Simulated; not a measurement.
# Zr2HC: what symmetry allows forces and stress to be

```
CELL_PARAMETERS angstrom
3.22521 0.00000 0.00000
-1.61261 2.88764 0.01386
0.00000 0.02618 5.42368
ATOMIC_POSITIONS crystal
Zr 0.99939 0.99877 0.76346
Zr 0.34383 0.68766 0.24297
H 0.01479 0.02958 0.39462
C 0.64199 0.28399 0.98296
```

These are results of DFT PBE, scalar-relativistic, plane waves, PAW, not measurements.

Cutoff 420 eV; k points 15×15×8 on the computed 4-atom cell (Γ-centred); Gaussian smearing, width 0.10 eV; no spin polarisation.

This distorted cell has space group Cm, with 2 operations.

Task: Without a calculation: in which directions can each atom feel a force?

Result: A force must be left unchanged by every operation that keeps its atom in place, so it lies in the space that those operations leave fixed. Atoms that the group maps onto each other feel forces of one size.
| atom | site symmetry | operations at the site | equivalent to atom | allowed force (Cartesian) |
| --- | --- | --- | --- | --- |
| Zr1 | m | 2 | 1 | in the plane normal to (1.00, 0.00, 0.00) |
| Zr2 | m | 2 | 2 | in the plane normal to (1.00, 0.00, 0.00) |
| H3 | m | 2 | 3 | in the plane normal to (1.00, 0.00, 0.00) |
| C4 | m | 2 | 4 | in the plane normal to (1.00, 0.00, 0.00) |

That leaves 8 independent force components of 12, tied by 2 conditions that the forces sum to zero, so 6 remain. A relaxation in this cell that keeps the symmetry moves the atoms in these directions alone.

Task: And the stress tensor?

Result: It must be invariant under the point group, which leaves 4 independent components: xz, xy vanish.

Task: Do the computed values obey this?

Result: Yes. Forces (eV/Å):
```
Zr1  0.000 -0.797 -0.253
Zr2  0.000 -1.283 -0.574
H3   0.000 -0.119 -0.197
C4   0.000  2.199  1.024
```

Stress (GPa, compression positive, xx yy zz yz xz xy): 15.75 5.75 7.26 -2.91 0.00 0.00. The program imposes the same operations on density, forces and stress, so this confirms the analysis and is no independent test of the calculation.

The PBE single point behind this (4 atoms in its input) took 92 s (wall time) on one thread (processor not recorded). Command: `dft run input.yaml --threads 1 --pin off --max-ram 1331MiB --backend cpu --events-out ev --progress --plain --runs-dir out`. The program was a development build.
